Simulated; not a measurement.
BaS2 (started from an entry of an open crystallographic database) at its r2SCAN geometry, run at 4 levels of theory. (Simulation; spin polarisation is off.)

The LDA input:
```yaml
crystal:
  lattice:
    - [4.6772493071, -2.3930782707, 0.0001754715]
    - [4.6772493071, 2.3930782707, 0.0001754715]
    - [-4.2983707046, 0.0, 7.9884913477]
  atoms:
    - { symbol: Ba, position: [0.8568499072, 0.1431500928, 0.25] }
    - { symbol: Ba, position: [0.1431500928, 0.8568499072, 0.75] }
    - { symbol: S, position: [0.8082721275, 0.5144962393, 0.0210554049] }
    - { symbol: S, position: [0.4855037607, 0.1917278725, 0.4789445951] }
    - { symbol: S, position: [0.1917278725, 0.4855037607, 0.9789445951] }
    - { symbol: S, position: [0.5144962393, 0.8082721275, 0.5210554049] }
kpoints:
  mp_grid: { grid: [6, 6, 4] }
  band_path:
    path:
      - [0.0, 0.0, 0.0]
      - [-0.334388495, 0.334388495, 0.0]
      - [-0.665611505, -0.334388495, 0.0]
      - [-0.5, -0.5, 0.0]
      - [-0.5, -0.5, 0.5]
      - [-0.7068421193, -0.2931578807, 0.5]
      - [-0.2931578807, 0.2931578807, 0.5]
      - [0.0, 0.0, 0.5]
      - [-0.5, 0.0, 0.5]
      - [0.0, 0.5, 0.5]
    npoints: 1
hamiltonian:
  xc: lda
scf:
  occupations: { method: fixed }
  n_extra_bands: 5
output:
  forces: true
  stress: true
  eigenvalues: true
```

Main results, then, where recorded, the levels near the gap in eV from the Fermi energy (columns number the bands from 0), one row a point of the path (Γ, C, C₂, Y₂, M₂, D, D₂, A, L₂, L₂):
```
Crystal: 6 atoms, lattice volume = 178.834 Å³
Symmetry: 4 space group operations
Space group: C2/c (ITA 15)
```
```
Basis set: ecut = 420 eV, 3483 PW (Γ)
k-points: 47 of 144
SCF converged after 6 iterations
Free energy (F): -15046.147718 eV
Fermi energy:    5.454732 eV
--- Forces (eV/Å), atoms counted from 1 ---
  atom   1  Ba      0.00000    -0.03620      0.00000
  atom   2  Ba      0.00000      0.03620      0.00000
  atom   3  S     -0.04557      0.05675    -0.00324
  atom   4  S       0.04557      0.05675      0.00324
  atom   5  S       0.04557    -0.05675      0.00324
  atom   6  S     -0.04557    -0.05675    -0.00324
--- Stress (GPa, compression-positive) ---
       -3.430167       0.000000      -0.196173
        0.000000      -2.994872       0.000000
       -0.196172       0.000000      -3.047697
  P = ⅓ Tr σ = -3.1576 GPa (-31.576 kbar)
```
```tsv
band_19	band_20	band_21	band_22	band_23	band_24
-0.755	-0.335	-0.115	2.669	3.130	3.482
-0.682	-0.425	-0.251	2.312	2.373	3.583
-0.682	-0.425	-0.251	2.312	2.373	3.583
-0.782	-0.688	-0.425	1.502	1.687	3.513
-0.847	-0.396	-0.396	1.610	1.610	3.865
-0.682	-0.397	-0.397	2.625	2.625	4.293
-0.682	-0.397	-0.397	2.625	2.625	4.293
-0.638	-0.460	-0.460	2.694	2.694	3.770
-0.583	-0.142	0.000	1.528	3.580	3.965
-0.583	-0.142	0.000	1.528	3.580	3.965
```

LDA gives an indirect gap of 1.50 eV, from L₂ to Y₂; the least direct gap is 1.53 eV at L₂. The lowest empty level at L₂ lies only 26 meV higher, so the place of the conduction bottom isn't settled.

r2SCAN. Against the first input these blocks differ (the band path and keys that only write files left aside):
```yaml
hamiltonian:
  xc: r2scan
```

```
Basis set: ecut = 500 eV, 4553 PW (Γ)
k-points: 47 of 144
SCF converged after 6 iterations
Free energy (F): -15562.218445 eV
Fermi energy:    5.492810 eV
--- Forces (eV/Å), atoms counted from 1 ---
  atom   1  Ba      0.00000    -0.00189      0.00000
  atom   2  Ba      0.00000      0.00189      0.00000
  atom   3  S       0.00193      0.00075    -0.00042
  atom   4  S     -0.00193      0.00075      0.00042
  atom   5  S     -0.00193    -0.00075      0.00042
  atom   6  S       0.00193    -0.00075    -0.00042
--- Stress (GPa, compression-positive) ---
        0.002921       0.000000      -0.009818
        0.000000      -0.010938       0.000000
       -0.009818       0.000000      -0.001106
  P = ⅓ Tr σ = -0.0030 GPa (-0.030 kbar)
```
```tsv
band_19	band_20	band_21	band_22	band_23	band_24
-0.740	-0.334	-0.107	3.231	3.939	4.052
-0.661	-0.400	-0.254	2.774	2.813	4.151
-0.661	-0.400	-0.254	2.774	2.813	4.151
-0.777	-0.625	-0.423	1.953	2.154	4.057
-0.846	-0.388	-0.388	2.072	2.072	4.458
-0.669	-0.373	-0.373	3.083	3.083	4.883
-0.669	-0.373	-0.373	3.083	3.083	4.883
-0.625	-0.455	-0.455	3.245	3.245	4.407
-0.548	-0.146	0.000	1.986	4.101	4.580
-0.548	-0.146	0.000	1.986	4.101	4.580
```

The r2SCAN gap is indirect, 1.95 eV (L₂ to Y₂), below the direct gap of 1.99 eV at L₂. The lowest empty level at L₂ lies only 32 meV higher, so the place of the conduction bottom isn't settled. The mean stress is close to zero (0.00 GPa).

**Question.** Another run on the same cell gave
```
Basis set: ecut = 420 eV, 3483 PW (Γ)
k-points: 14 of 32
hybrid outer 1: dexx = +1.440e-2 eV, tail = 1.31e-5 eV
hybrid outer 2: dexx = +2.908e-7 eV, tail = 1.66e-8 eV, Δε = 4.96e-4 eV, ΔF = 8.20e-4 eV/Å
hybrid SCF converged: 2 outer / 11 inner (+3 warm-up)
Free energy (F): -15528.285672 eV
Fermi energy:    5.064145 eV
--- Forces (eV/Å), atoms counted from 1 ---
  atom   1  Ba      0.00000    -0.02949      0.00000
  atom   2  Ba      0.00000      0.02949      0.00000
  atom   3  S       0.14985    -0.04744    -0.06253
  atom   4  S     -0.14985    -0.04744      0.06253
  atom   5  S     -0.14985      0.04744      0.06253
  atom   6  S       0.14985      0.04744    -0.06253
--- Stress (GPa, compression-positive) ---
       -0.475603       0.000000      -0.002403
        0.000000      -0.214516       0.000000
       -0.002403       0.000000      -0.165120
  P = ⅓ Tr σ = -0.2851 GPa (-2.851 kbar)
```
```tsv
band_19	band_20	band_21	band_22	band_23	band_24
-0.798	-0.363	-0.099	3.872	4.441	4.715
-0.656	-0.452	-0.292	3.582	3.610	4.799
-0.656	-0.452	-0.292	3.582	3.610	4.799
-0.807	-0.710	-0.461	2.726	2.939	4.710
-0.870	-0.436	-0.436	2.855	2.855	5.093
-0.671	-0.420	-0.420	3.889	3.889	5.577
-0.671	-0.420	-0.420	3.889	3.889	5.577
-0.638	-0.497	-0.497	3.880	3.880	5.083
-0.605	-0.150	0.000	2.753	4.856	5.236
-0.605	-0.150	0.000	2.753	4.856	5.236
```
Which level of theory gave it?

**Answer.** It is HSE06, judged by the exchange loop and the size of the gap (a near hybrid could fit too), on 4×4×2; the blocks that differ from the first input, but for the band path:
```yaml
kpoints:
  mp_grid: { grid: [4, 4, 2] }
hamiltonian:
  xc: hse06
```
The HSE06 gap is indirect, 2.73 eV (L₂ to Y₂), below the direct gap of 2.75 eV at L₂. The lowest empty level at L₂ lies only 27 meV higher, so the place of the conduction bottom isn't settled. The mean stress, -0.3 GPa, is small, and the program warns that its thresholds are loose for a hybrid's stress.

PBE0. Against the first input these blocks differ (the band path and keys that only write files left aside):
```yaml
kpoints:
  mp_grid: { grid: [4, 4, 2] }
hamiltonian:
  xc: pbe0
```

```
Basis set: ecut = 420 eV, 3483 PW (Γ)
k-points: 14 of 32
Exchange kernel: α = 0.2500, full range, Wigner–Seitz truncation, v(0) = 11076.9149 eV·Å³, q-mesh 4×4×2
hybrid outer 1: dexx = +2.289e-2 eV, tail = 2.69e-5 eV
hybrid outer 2: dexx = +1.346e-6 eV, tail = 1.70e-8 eV, Δε = 1.03e-3 eV, ΔF = 1.05e-3 eV/Å
hybrid SCF converged: 2 outer / 12 inner (+3 warm-up)
Free energy (F): -15526.996077 eV
Fermi energy:    4.687425 eV
--- Forces (eV/Å), atoms counted from 1 ---
  atom   1  Ba      0.00000    -0.02847      0.00000
  atom   2  Ba      0.00000      0.02847      0.00000
  atom   3  S       0.16392    -0.05675    -0.06804
  atom   4  S     -0.16392    -0.05675      0.06804
  atom   5  S     -0.16392      0.05675      0.06804
  atom   6  S       0.16392      0.05675    -0.06804
--- Stress (GPa, compression-positive) ---
       -0.527871       0.000000       0.011708
        0.000000      -0.272709       0.000000
        0.011708       0.000000      -0.209257
  P = ⅓ Tr σ = -0.3366 GPa (-3.366 kbar)
```
```tsv
band_19	band_20	band_21	band_22	band_23	band_24
-0.817	-0.372	-0.098	4.597	5.145	5.434
-0.669	-0.462	-0.298	4.319	4.347	5.521
-0.669	-0.462	-0.298	4.319	4.347	5.521
-0.821	-0.730	-0.472	3.457	3.671	5.440
-0.883	-0.446	-0.446	3.587	3.587	5.816
-0.683	-0.432	-0.432	4.629	4.629	6.308
-0.683	-0.432	-0.432	4.629	4.629	6.308
-0.651	-0.509	-0.509	4.598	4.598	5.804
-0.621	-0.153	0.000	3.482	5.589	5.963
-0.621	-0.153	0.000	3.482	5.589	5.963
```

The PBE0 gap is indirect, 3.46 eV (L₂ to Y₂), below the direct gap of 3.48 eV at L₂. The lowest empty level at L₂ lies only 25 meV higher, so the place of the conduction bottom isn't settled. With the atoms held, the mean pressure is -0.3 GPa (compression positive). (The program warns that its thresholds are loose for a hybrid's stress.)

The hybrids run on coarser meshes, which limits their stresses and small splittings of levels.

Totals of different functionals can't be compared.

Spin-orbit coupling is left out.

Wall-clock times with 6 atoms in the input: LDA single point, 14 s on one thread; PBE band structure, 19 s on one thread; r2SCAN single point, 28 s on one thread; PBE relaxation, 51 s on one thread; r2SCAN relaxation, 93 s on one thread; PBE0 single point, 96 s on one NVIDIA H100 GPU, with one thread; HSE06 single point, 99 s on one NVIDIA H100 GPU, with one thread. They ran on one thread of AMD EPYC 7R13 (Zen 3), plus one NVIDIA H100 GPU for 2 of the runs. This isn't a like-for-like benchmark. The hosts were shared with other jobs. The program was a development build.
